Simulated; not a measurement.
The system is EuCd.

```
Eu Cd
1.0
     3.91685    0.00000    0.00000
     0.00000    3.91685    0.00000
     0.00000    0.00000    3.91685
Eu Cd
1 1
Direct
  0.50000 0.50000 0.50000
  0.00000 0.00000 0.00000
```

The cell comes from a database or a generator and needn't be the stable form of this composition.

Base run:

```yaml
Program: an electronic-structure code
Functional: PBE
Potentials_or_basis: built-in PAW
Cutoff: "420 eV (not typed: the program's choice for these potentials)"
k_mesh: 7 × 7 × 7
Occupations: fermi-dirac, width 0.05 eV
Spin: no spin polarisation
```

Its results: band gap on the k mesh none (metal or under the smearing width); pressure -2.6 GPa.

Q: The run is repeated on the same cell with these changes: spin from no spin polarisation to collinear spin, random start. What comes out?

A: Band gap on the k mesh none (metal or under the smearing width); pressure 0.6 GPa; net moment -7.07 μB per cell; site moments Eu -6.83; Cd -0.03 μB.

Caveats: without U or exact exchange the f levels are misplaced, which can close gaps and shift moments and volumes; spin-orbit coupling is left out, which moves the levels of the heavy elements (some runs).

Of two timed runs behind this (PBE single point; inputs of 2 atoms), the shorter took 0.9 s of wall time and the longer 1.9 s, on 2 threads of Intel Xeon 6975P-C (Granite Rapids). The hosts were shared, so the times are rough. The program was a development build.
